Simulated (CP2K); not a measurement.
# GeSe2 (I-42d) in CP2K: reference runs

Aim: a first look at GeSe2 with PBE, on the cell as given and on a disturbed one.

All numbers are computed with CP2K 2026.2; they aren't measurements. Logs are shortened: lines on timing, memory, paths and dates and some standing lists are left out, and cuts for length are marked.

## 1. The crystal as given

It takes space group I-42d (No. 122, tetragonal). The conventional cell has a = 5.937 Å, b = 5.937 Å, c = 9.571 Å, α = 90.00°, β = 90.00°, γ = 90.00°. Se (site symmetry 2) is surrounded by 2 Ge at 2.37 Å. Ge (site symmetry -4) is surrounded by 4 Se at 2.37 Å.

The cell comes from a database or a generator and needn't be the stable form of this composition.

## 2. Single point, PBE

gese2_scf.inp reads:

```
&GLOBAL
  PROJECT gese2_scf
  RUN_TYPE ENERGY_FORCE
  PRINT_LEVEL LOW
&END GLOBAL
&FORCE_EVAL
  METHOD QS
  STRESS_TENSOR ANALYTICAL
  &DFT
    BASIS_SET_FILE_NAME BASIS_MOLOPT_UZH
    POTENTIAL_FILE_NAME POTENTIAL_UZH
    &MGRID
      CUTOFF 450
      REL_CUTOFF 60
      NGRIDS 5
    &END MGRID
    &QS
      METHOD GPW
      EPS_DEFAULT 1.0E-10
    &END QS
    &KPOINTS
      SCHEME MONKHORST-PACK 6 6 6
      GAMMA_CENTERED T
      SYMMETRY T
      SYMMETRY_BACKEND SPGLIB
    &END KPOINTS
    &SCF
      SCF_GUESS ATOMIC
      EPS_SCF 1.0E-6
      MAX_SCF 100
      ADDED_MOS 18
      CHOLESKY OFF
      EPS_EIGVAL 1.0E-7
      &DIAGONALIZATION ON
        ALGORITHM STANDARD
      &END DIAGONALIZATION
      &MIXING ON
        METHOD BROYDEN_MIXING
        ALPHA 0.4
        BETA 1.5
        NBUFFER 8
      &END MIXING
      &SMEAR ON
        METHOD FERMI_DIRAC
        ELECTRONIC_TEMPERATURE [K] 580.226
      &END SMEAR
    &END SCF
    &XC
      &XC_FUNCTIONAL
        &GGA_X_PBE
        &END GGA_X_PBE
        &GGA_C_PBE
        &END GGA_C_PBE
      &END XC_FUNCTIONAL
    &END XC
    &PRINT
      &KPOINTS ON
      &END KPOINTS
      &MULLIKEN ON
      &END MULLIKEN
      &MO ON
        ENERGIES T
        OCCUPATION_NUMBERS T
        &EACH
          QS_SCF 0
        &END EACH
        ADD_LAST NUMERIC
      &END MO
      &LOWDIN ON
      &END LOWDIN
      &HIRSHFELD ON
        SHAPE_FUNCTION DENSITY
      &END HIRSHFELD
    &END PRINT
  &END DFT
  &SUBSYS
    &CELL
      A 6.3658678023 0.0000000000 0.0000000000
      B 0.8295327830 6.3115884085 0.0000000000
      C -3.5977002927 -3.1557942043 4.1978313950
      PERIODIC XYZ
    &END CELL
    &COORD
      SCALED
      Se  0.1129567800 0.1250000000 0.4879567800
      Se  0.8750000000 0.3629567800 0.9879567800
      Se  0.3750000000 0.8870432200 0.0120432200
      Se  0.6370432200 0.6250000000 0.5120432200
      Ge  0.0000000000 0.0000000000 0.0000000000
      Ge  0.7500000000 0.2500000000 0.5000000000
    &END COORD
    &KIND Se
      BASIS_SET TZVP-MOLOPT-PBE-GTH-q6
      POTENTIAL GTH-PBE-q6
    &END KIND
    &KIND Ge
      BASIS_SET TZVP-MOLOPT-PBE-GTH-q4
      POTENTIAL GTH-PBE-q4
    &END KIND
    &PRINT
      &ATOMIC_COORDINATES ON
      &END ATOMIC_COORDINATES
      &CELL ON
      &END CELL
    &END PRINT
  &END SUBSYS
  &PRINT
    &FORCES ON
    &END FORCES
    &STRESS_TENSOR ON
    &END STRESS_TENSOR
  &END PRINT
&END FORCE_EVAL
```

Potentials or basis: POTENTIAL_UZH Se GTH-PBE-q6, Ge GTH-PBE-q4; TZVP-MOLOPT-PBE-GTH basis.

Launch:

```console
$ OMP_NUM_THREADS=1 mpirun -n 3 cp2k.psmp -i gese2_scf.inp -o gese2_scf.out
```

gese2_scf.out:

```text

 CP2K| version string:                                       CP2K version 2026.2
 CP2K| Input file name                                             gese2_scf.inp

 GLOBAL| Force Environment number                                              1
 GLOBAL| Basis set file name                                    BASIS_MOLOPT_UZH
 GLOBAL| Potential file name                                       POTENTIAL_UZH
 GLOBAL| MM Potential file name                                     MM_POTENTIAL
 GLOBAL| Coordinate file name                                      __STD_INPUT__
 GLOBAL| Method name                                                        CP2K
 GLOBAL| Project name                                                  gese2_scf
 GLOBAL| Run type                                                   ENERGY_FORCE
 GLOBAL| FFT library                                                       FFTW3
 GLOBAL| Diagonalization library                                       ScaLAPACK
 GLOBAL| Cholesky decomposition library                                ScaLAPACK
 GLOBAL| DGEMM library                                                      BLAS
 GLOBAL| Direct generalized diagonalization requested                          F
 GLOBAL| Matrix multiplication library                                 ScaLAPACK
 GLOBAL| Global print level                                                  LOW
 GLOBAL| Total number of message passing processes                             3
 GLOBAL| Number of threads for this process                                    1
 GLOBAL| CPU model name                                 Intel(R) Xeon(R) 6975P-C

 CELL| Volume [angstrom^3]:                                           168.663565
 CELL| Vector a [angstrom]:       6.366     0.000     0.000   |a| =     6.365868
 CELL| Vector b [angstrom]:       0.830     6.312     0.000   |b| =     6.365868
 CELL| Vector c [angstrom]:      -3.598    -3.156     4.198   |c| =     6.365868
 CELL| Angle (b,c), alpha [degree]:                                   124.413037
 CELL| Angle (a,c), beta  [degree]:                                   124.413037
 CELL| Angle (a,b), gamma [degree]:                                    82.512525
 CELL| Numerically orthorhombic:                                              NO
 CELL| Periodicity                                                           XYZ

 CELL_REF| Volume [angstrom^3]:                                       168.663565
 CELL_REF| Vector a [angstrom     6.366     0.000     0.000   |a| =     6.365868
 CELL_REF| Vector b [angstrom     0.830     6.312     0.000   |b| =     6.365868
 CELL_REF| Vector c [angstrom    -3.598    -3.156     4.198   |c| =     6.365868
 CELL_REF| Angle (b,c), alpha [degree]:                               124.413037
 CELL_REF| Angle (a,c), beta  [degree]:                               124.413037
 CELL_REF| Angle (a,b), gamma [degree]:                                82.512525
 CELL_REF| Numerically orthorhombic:                                          NO
 CELL_REF| Periodicity                                                       XYZ

 GENERATE|  Preliminary Number of Bonds generated:                             0
 GENERATE|  Achieved consistency in connectivity generation.

[... 149 lines left out ...]
 MO|      5              -0.212451              -5.781073               2.000000
 MO|      6              -0.183703              -4.998816               2.000000
[... 386 lines left out ...]
 MO|     33               0.521631              14.194305               0.000000
 MO|     34               0.563429              15.331685               0.000000
 MO| Sum:                                                              32.000000
 MO| E(Fermi):            0.111684 a.u.          3.039073 eV

 !-----------------------------------------------------------------------------!
                     Mulliken Population Analysis

 #  Atom  Element  Kind  Atomic population                           Net charge
       1     Se       1          6.035163                             -0.035163
       2     Se       1          6.035163                             -0.035163
       3     Se       1          6.035163                             -0.035163
       4     Se       1          6.035163                             -0.035163
       5     Ge       2          3.929672                              0.070328
       6     Ge       2          3.929676                              0.070324
 # Total charge                             32.000000                 -0.000000

 !-----------------------------------------------------------------------------!

 !-----------------------------------------------------------------------------!
                           Hirshfeld Charges

  #Atom  Element  Kind  Ref Charge     Population                    Net charge
      1       Se     1       6.000          6.079                        -0.079
      2       Se     1       6.000          6.079                        -0.079
      3       Se     1       6.000          6.079                        -0.079
      4       Se     1       6.000          6.079                        -0.079
      5       Ge     2       4.000          3.842                         0.158
      6       Ge     2       4.000          3.842                         0.158

  Total Charge                                                           -0.000
 !-----------------------------------------------------------------------------!

 LOWDIN POPULATION ANALYSIS

 #  Atom  Element  Kind  Atomic population                           Net charge
       1     Se       1          5.864133                              0.135867
       2     Se       1          5.855284                              0.144716
       3     Se       1          5.926015                              0.073985
       4     Se       1          5.874357                              0.125643
       5     Ge       2          4.240105                             -0.240105
       6     Ge       2          4.240105                             -0.240105
 # Total charge                             32.000000                 -0.000000

 ENERGY| Total FORCE_EVAL ( QS ) energy [hartree]            -45.624692612517812

 FORCES| Atomic forces [hartree/bohr]
 FORCES|   Atom     x               y               z               |f|
 FORCES|      1  3.65899634E-03 -4.17310274E-03  5.55024707E-03   7.84909443E-03
 FORCES|      2 -3.65911512E-03  4.17324574E-03  5.55005948E-03   7.84909318E-03
 FORCES|      3  3.66084536E-03 -4.17174095E-03 -5.55005578E-03   7.84909743E-03
 FORCES|      4 -3.66072364E-03  4.17159188E-03 -5.55024447E-03   7.84909486E-03
 FORCES|      5 -4.21743921E-09 -1.82985349E-10 -5.95888253E-09   7.30264049E-09
 FORCES|      6  8.30522450E-10 -1.08786874E-09 -3.84322667E-09   4.07965895E-09
 FORCES| Sum    -4.44619072E-10 -7.34051312E-09 -3.49513448E-09
 FORCES| Total atomic force                                       8.14228371E-09

 STRESS| Analytical stress tensor [bar]
 STRESS|                        x                   y                   z
 STRESS|      x        2.39463839916E+04  -3.28493719476E+03   9.59954921732E-03
 STRESS|      y       -3.28493719476E+03   2.48098537868E+04   1.38591701269E-02
 STRESS|      z        9.59954921732E-03   1.38591701269E-02   2.76913090716E+04
 STRESS| 1/3 Trace                                             2.54825156167E+04
 STRESS| Determinant                                           1.61527690541E+13

 STRESS| Eigenvectors and eigenvalues of the analytical stress tensor [bar]
 STRESS|                        1                   2                   3
 STRESS| Eigenvalues   2.10649319950E+04   2.76913030206E+04   2.76913118343E+04
 STRESS|      x           0.751767265244     -0.546391253398     -0.369191789072
 STRESS|      y           0.659428524483      0.622899466973      0.420892236972
 STRESS|      z          -0.000002468281     -0.559868602670      0.828581406827
```

Run time: 12 s. Hardware: 3 MPI ranks of Intel Xeon 6975P-C (Granite Rapids), shared host.

The run converged, but a check on its numbers failed (symmetry, net force, bounds or a known fault of this set-up), so they aren't taken as properties of the crystal.

Caveat: the basis of atomic orbitals isn't converged, which shifts pressures, moduli and gaps.

## 3. Single point, PBE (atoms moved at random, drawn with an rms of 0.05 Å)

Changes to gese2_scf.inp since step 2:

```diff
@@ -14,3 +14,3 @@
       REL_CUTOFF 60
-      NGRIDS 5
+      NGRIDS 4
     &END MGRID
@@ -44,3 +44,3 @@
         METHOD FERMI_DIRAC
-        ELECTRONIC_TEMPERATURE [K] 580.226
+        ELECTRONIC_TEMPERATURE 580.23
       &END SMEAR
@@ -77,5 +77,4 @@
     &CELL
-      A 6.3658678023 0.0000000000 0.0000000000
-      B 0.8295327830 6.3115884085 0.0000000000
-      C -3.5977002927 -3.1557942043 4.1978313950
+      ABC 6.3658678023 6.3658678023 6.3658678023
+      ALPHA_BETA_GAMMA 124.4130366567 124.4130366566 82.5125249302
       PERIODIC XYZ
@@ -84,8 +83,8 @@
       SCALED
-      Se  0.1129567800 0.1250000000 0.4879567800
-      Se  0.8750000000 0.3629567800 0.9879567800
-      Se  0.3750000000 0.8870432200 0.0120432200
-      Se  0.6370432200 0.6250000000 0.5120432200
-      Ge  0.0000000000 0.0000000000 0.0000000000
-      Ge  0.7500000000 0.2500000000 0.5000000000
+      Se  0.1080460000 0.1224250000 0.4913690000
+      Se  0.8700050000 0.3622280000 0.9766020000
+      Se  0.3823750000 0.8852650000 0.0185200000
+      Se  0.6379980000 0.6172080000 0.5192010000
+      Ge  0.0009330000 0.0059060000 0.0078410000
+      Ge  0.7477410000 0.2425250000 0.4933690000
     &END COORD
```

Potentials or basis: POTENTIAL_UZH Se GTH-PBE-q6, Ge GTH-PBE-q4; TZVP-MOLOPT-PBE-GTH basis.

Launch:

```console
$ OMP_NUM_THREADS=1 mpirun -n 3 cp2k.psmp -i gese2_scf.inp -o gese2_scf.out
```

gese2_scf.out:

```text

 CP2K| version string:                                       CP2K version 2026.2
 CP2K| Input file name                                             gese2_scf.inp

 GLOBAL| Force Environment number                                              1
 GLOBAL| Basis set file name                                    BASIS_MOLOPT_UZH
 GLOBAL| Potential file name                                       POTENTIAL_UZH
 GLOBAL| MM Potential file name                                     MM_POTENTIAL
 GLOBAL| Coordinate file name                                      __STD_INPUT__
 GLOBAL| Method name                                                        CP2K
 GLOBAL| Project name                                                  gese2_scf
 GLOBAL| Run type                                                   ENERGY_FORCE
 GLOBAL| FFT library                                                       FFTW3
 GLOBAL| Diagonalization library                                       ScaLAPACK
 GLOBAL| Cholesky decomposition library                                ScaLAPACK
 GLOBAL| DGEMM library                                                      BLAS
 GLOBAL| Direct generalized diagonalization requested                          F
 GLOBAL| Matrix multiplication library                                 ScaLAPACK
 GLOBAL| Global print level                                                  LOW
 GLOBAL| Total number of message passing processes                             3
 GLOBAL| Number of threads for this process                                    1
 GLOBAL| CPU model name                                 Intel(R) Xeon(R) 6975P-C

 CELL| Volume [angstrom^3]:                                           168.663565
 CELL| Vector a [angstrom]:       6.366     0.000     0.000   |a| =     6.365868
 CELL| Vector b [angstrom]:       0.830     6.312     0.000   |b| =     6.365868
 CELL| Vector c [angstrom]:      -3.598    -3.156     4.198   |c| =     6.365868
 CELL| Angle (b,c), alpha [degree]:                                   124.413037
 CELL| Angle (a,c), beta  [degree]:                                   124.413037
 CELL| Angle (a,b), gamma [degree]:                                    82.512525
 CELL| Numerically orthorhombic:                                              NO
 CELL| Periodicity                                                           XYZ

 CELL_REF| Volume [angstrom^3]:                                       168.663565
 CELL_REF| Vector a [angstrom     6.366     0.000     0.000   |a| =     6.365868
 CELL_REF| Vector b [angstrom     0.830     6.312     0.000   |b| =     6.365868
 CELL_REF| Vector c [angstrom    -3.598    -3.156     4.198   |c| =     6.365868
 CELL_REF| Angle (b,c), alpha [degree]:                               124.413037
[... 731 lines left out ...]
       2     Se       1          6.032846                             -0.032846
       3     Se       1          6.033424                             -0.033424
       4     Se       1          6.044440                             -0.044440
       5     Ge       2          3.940359                              0.059641
       6     Ge       2          3.917287                              0.082713
 # Total charge                             32.000000                  0.000000

 !-----------------------------------------------------------------------------!

 !-----------------------------------------------------------------------------!
                           Hirshfeld Charges

  #Atom  Element  Kind  Ref Charge     Population                    Net charge
      1       Se     1       6.000          6.075                        -0.075
      2       Se     1       6.000          6.078                        -0.078
      3       Se     1       6.000          6.078                        -0.078
      4       Se     1       6.000          6.086                        -0.086
      5       Ge     2       4.000          3.833                         0.167
      6       Ge     2       4.000          3.850                         0.150

  Total Charge                                                           -0.000
 !-----------------------------------------------------------------------------!

 LOWDIN POPULATION ANALYSIS

 #  Atom  Element  Kind  Atomic population                           Net charge
       1     Se       1          5.872109                              0.127891
       2     Se       1          5.872732                              0.127268
       3     Se       1          5.875721                              0.124279
       4     Se       1          5.881589                              0.118411
       5     Ge       2          4.200739                             -0.200739
       6     Ge       2          4.297111                             -0.297111
 # Total charge                             32.000000                  0.000000

 ENERGY| Total FORCE_EVAL ( QS ) energy [hartree]            -45.621250959529519

 FORCES| Atomic forces [hartree/bohr]
 FORCES|   Atom     x               y               z               |f|
 FORCES|      1  1.43699926E-02 -5.37231182E-03  4.44503162E-03   1.59723739E-02
 FORCES|      2 -7.04913273E-03 -3.91294619E-03  1.44793381E-02   1.65726477E-02
 FORCES|      3 -8.09047672E-03 -3.92414064E-03 -1.40988017E-02   1.67221680E-02
 FORCES|      4 -3.32489945E-03  1.52131859E-02 -3.25735288E-03   1.59093158E-02
 FORCES|      5  4.25441122E-03 -3.75771088E-03 -3.88176218E-03   6.87666224E-03
 FORCES|      6 -1.60582305E-04  1.75218339E-03  2.31177085E-03   2.90520529E-03
 FORCES| Sum    -6.87384311E-07 -1.74026423E-06 -1.77629836E-06
 FORCES| Total atomic force                                       2.57997144E-06

 STRESS| Analytical stress tensor [bar]
 STRESS|                        x                   y                   z
 STRESS|      x        2.88800800043E+04  -3.60609587274E+03  -6.35636653718E+02
 STRESS|      y       -3.60609587274E+03   2.83345220938E+04  -1.95312873604E+03
 STRESS|      z       -6.35636653718E+02  -1.95312873604E+03   3.88941801519E+04
 STRESS| 1/3 Trace                                             3.20362607500E+04
 STRESS| Determinant                                           3.11908864232E+13

 STRESS| Eigenvectors and eigenvalues of the analytical stress tensor [bar]
 STRESS|                        1                   2                   3
 STRESS| Eigenvalues   2.47435282433E+04   3.21213891640E+04   3.92438648427E+04
 STRESS|      x           0.662819905826      0.748778089369      0.001070196715
 STRESS|      y           0.737138573552     -0.652264213798     -0.176573267456
 STRESS|      z           0.131516142820     -0.117825159787      0.984286917468
```

Run time: 22 s. Hardware: 3 MPI ranks of Intel Xeon 6975P-C (Granite Rapids), shared host.

What came out:

| Item | Value |
| --- | --- |
| Free energy | -1241.4174 eV |
| Pressure | 3.2 GPa |
| Largest force | 0.860 eV/Å |
| Band gap on the k mesh | 1.49 eV, indirect (least direct gap 1.82 eV) |
| Mulliken charges | Se -0.03, -0.04; Ge +0.06, +0.08 e |
| Hirshfeld charges | Se -0.07, -0.08, -0.09; Ge +0.17, +0.15 e |

Forces on the atoms (eV/Å):
```
Se   0.739 -0.276  0.229
Se  -0.362 -0.201  0.745
Se  -0.416 -0.202 -0.725
Se  -0.171  0.782 -0.167
Ge   0.219 -0.193 -0.200
Ge  -0.008  0.090  0.119
```

Caveat: Mulliken charges move with the basis; the basis of atomic orbitals isn't converged, which shifts pressures, moduli and gaps.
